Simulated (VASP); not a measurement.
ScAg:

```
CELL_PARAMETERS angstrom
3.41200 0.00000 0.00000
0.00000 3.41200 0.00000
0.00000 0.00000 3.41200
ATOMIC_POSITIONS crystal
Ag 0.00000 0.00000 0.00000
Sc 0.50000 0.50000 0.50000
```

Program: VASP 6.6.1. Alike in all runs: cell as given; cutoff (eV) 520. Hardware: 1 thread of Intel(R) Xeon(R) 6975P-C (Granite Rapids), with other jobs on the host.

Order these runs on this cell by their wall time, lowest first.
A. task single point; level PBE; potentials or basis VASP PAW PBE potentials, release 64 (Ag, Sc_sv); spin off; k mesh 8 × 8 × 8; smearing gaussian 0.05 eV
B. task atomic charges; level PBEsol+rVV10; potentials or basis VASP PAW PBE potentials, release 54 (Ag, Sc_sv); spin off; k mesh 8 × 8 × 8; smearing gaussian 0.01 eV
C. task single point; level LDA; potentials or basis VASP PAW LDA potentials, release 64 (Ag, Sc_sv); spin SOC, no magnetisation; k mesh 6 × 6 × 6; smearing methfessel-paxton 0.2 eV

A (17 s), B (39 s), C (91 s).
